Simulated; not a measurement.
## MgSe: the effect of functional

Crystal: MgSe.

```
Se Mg
1.0
     4.22147    0.00000    0.00000
    -2.11073    3.65590    0.00000
     0.00000    0.00000    6.81672
Se Mg
2 2
Cartesian
  0.0000 2.4373 2.5678
  2.1107 1.2186 5.9761
  0.0000 2.4373 6.8052
  2.1107 1.2186 3.3969
```

The cell comes from a database or a generator and needn't be the stable form of this composition.

Alike in all runs:

- Program: an electronic-structure code
- Task: band structure
- Potentials or basis: all-electron LAPW, scalar-relativistic
- Basis error allowed: 0.002 eV/atom
- k mesh: 7 × 7 × 4
- Occupations: fermi-dirac, width 0.05 eV
- Spin: no spin polarisation

Task: One run gave: gap on the mesh 2.52 eV; pressure -0.3 GPa. Which functional did it use?
A. PBEsol
B. LDA
C. r2SCAN

Result: A.

```csv
functional,cutoff,gap on the mesh (eV),pressure (GPa)
LDA,205 eV (chosen from the basis error),2.39,-1.8
PBEsol,204 eV (chosen from the basis error),2.52,-0.3
r2SCAN,204 eV (chosen from the basis error),3.36,0.0
```

Wall time of the runs with 4 atoms in the input: LDA band structure, 18 s; PBEsol band structure, 18 s; r2SCAN band structure, 20 s. They ran on 2 threads of Arm Neoverse V2. This isn't a like-for-like benchmark. The hosts were shared with other jobs. The program was a development build.
